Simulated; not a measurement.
A relaxation computed with an electronic-structure code, from input to last step.

```yaml
crystal:
  lattice:
    - [-3.1624735033, 3.1624735033, 4.8848120583]
    - [3.1624735033, -3.1624735033, 4.8848120583]
    - [3.1624735033, 3.1624735033, -4.8848120583]
  atoms:
    - { symbol: Ge, position: [0.5, 0.5, 0.0] }
    - { symbol: Ge, position: [0.25, 0.75, 0.5] }
    - { symbol: Se, position: [0.375, 0.846435693, -0.028564307] }
    - { symbol: Se, position: [0.153564307, 0.125, 0.528564307] }
    - { symbol: Se, position: [0.875, 0.403564307, 1.028564307] }
    - { symbol: Se, position: [0.596435693, 0.625, 0.471435693] }
basis:
  ecutwfc: 420
kpoints:
  mp_grid: { grid: [6, 6, 6] }
hamiltonian:
  xc: pbe
scf:
  occupations: { method: gaussian, width: 0.02 }
output:
  forces: true
  stress: true
  eigenvalues: true
relax:
  adjacent_minimum: "off"
  f_tol: 0.01
  max_steps: 30
  cell: { stress_tol: 0.1, fix: [volume] }
```

```bash
dft run input.yaml --threads 2 --pin off --max-ram 5120MiB --backend cpu --events-out ev --progress --plain --runs-dir out
```

These are results of DFT PBE, scalar-relativistic, plane waves, PAW, not measurements.

The volume is held at 1.1 times that of the relaxed cell.

Of 5 frames 4 are shown, positions in Å and forces in eV/Å; the SCF threshold varies from step to step. Steps run on the plane waves of an earlier cell, with a Pulay correction in the pressure. The basis is chosen afresh for the last frame, the zero of the energies, and at times for earlier ones too; energy and pressure step there, also at an unchanged geometry.

```xyz
6
Lattice="-3.1625 3.1625 4.8848 3.1625 -3.1625 4.8848 3.1625 3.1625 -4.8848" Properties=species:S:1:pos:R:3:forces:R:3 pbc="T T T" step=1 free_energy_over_end_meV_per_atom=4.39 pressure_GPa=-2.17
Ge    0.0000    0.0000    4.8848    0.0000    0.0000    0.0000
Ge    3.1625    0.0000    2.4424    0.0000    0.0000    0.0000
Se    1.4006   -1.5812    6.1060   -0.2887    0.0000    0.0000
Se    1.5812    1.7619   -1.2212    0.0000    0.2887    0.0000
Se    1.7619    4.7437    1.2212    0.2887    0.0000    0.0000
Se    1.5812    1.4006    3.6636    0.0000   -0.2887    0.0000
6
Lattice="-3.1643 3.1643 4.8791 3.1643 -3.1643 4.8791 3.1643 3.1643 -4.8791" Properties=species:S:1:pos:R:3:forces:R:3 pbc="T T T" step=2 free_energy_over_end_meV_per_atom=0.25 pressure_GPa=-1.01
Ge    0.0000    0.0000    4.8791    0.0000    0.0000    0.0000
Ge    3.1643    0.0000    2.4395    0.0000    0.0000    0.0000
Se    1.3537   -1.5822    6.0989    0.0297    0.0000    0.0000
Se    1.5822    1.8106   -1.2198    0.0000   -0.0297    0.0000
Se    1.8106    4.7465    1.2198   -0.0297    0.0000    0.0000
Se    1.5822    1.3537    3.6593    0.0000    0.0297    0.0000
6
Lattice="-3.1696 3.1696 4.8627 3.1696 -3.1696 4.8627 3.1696 3.1696 -4.8627" Properties=species:S:1:pos:R:3:forces:R:3 pbc="T T T" step=3 free_energy_over_end_meV_per_atom=0.10 pressure_GPa=-1.10
Ge    0.0000    0.0000    4.8627    0.0000    0.0000    0.0000
Ge    3.1696    0.0000    2.4314    0.0000    0.0000    0.0000
Se    1.3578   -1.5848    6.0784    0.0007    0.0000    0.0000
Se    1.5848    1.8118   -1.2157    0.0000   -0.0007    0.0000
Se    1.8118    4.7545    1.2157   -0.0007    0.0000    0.0000
Se    1.5848    1.3578    3.6471    0.0000    0.0007    0.0000
6
Lattice="-3.1794 3.1794 4.8329 3.1794 -3.1794 4.8329 3.1794 3.1794 -4.8329" Properties=species:S:1:pos:R:3:forces:R:3 pbc="T T T" step=5 free_energy_over_end_meV_per_atom=0.00 pressure_GPa=-1.10
Ge    0.0000    0.0000    4.8329    0.0000    0.0000    0.0000
Ge    3.1794    0.0000    2.4165    0.0000    0.0000    0.0000
Se    1.3591   -1.5897    6.0411   -0.0093    0.0000    0.0000
Se    1.5897    1.8203   -1.2082    0.0000    0.0093    0.0000
Se    1.8203    4.7691    1.2082    0.0093    0.0000    0.0000
Se    1.5897    1.3591    3.6247    0.0000   -0.0093    0.0000
```

Time: 65 s on 2 threads of Arm Neoverse V2, on a shared host, peak memory 0.59 GiB.